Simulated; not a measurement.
Space group P-6m2 (No. 187). a = 2.759 Å, b = 2.759 Å, c = 4.556 Å, α = 90.00°, β = 90.00°, γ = 120.00°
| atom | site | symmetry | x | y | z |
| --- | --- | --- | --- | --- | --- |
| Mo | 1f | -6m2 | 0.6667 | 0.3333 | 0.5000 |
| Pd | 1c | -6m2 | 0.3333 | 0.6667 | 0.0000 |

Equation of state of this MoPd structure (not necessarily the ground state), with shape and atoms relaxed at each volume where symmetry leaves them free. It has no gap at any of these volumes. Computed with DFT r2SCAN, scalar-relativistic, plane waves, PAW.

Plane waves to 500 eV, a k mesh through Γ of 18×18×10 on the computed 2-atom cell and Gaussian smearing (0.10 eV); no spin polarisation.

```
V (Å³/atom) E − E(largest V) (meV/atom) P (GPa)
     14.116                         9.01    17.29
     14.567                       -25.99     7.90
     15.017                       -36.70    -0.01
     15.468                       -26.96    -6.67
     15.918                         0.00   -12.27
```

Question: Fit a third-order Birch–Murnaghan equation to E(V).

Answer: V0 = 15.01 Å³/atom, B0 = 242 GPa, B0' = 4.7.

Timing: 4 of the runs behind this (r2SCAN fixed-volume relaxation; inputs of 2 atoms) needed 64 to 94 s of wall time each, on one thread of Arm Neoverse V1. The hosts were shared with other jobs. The program was a development build.
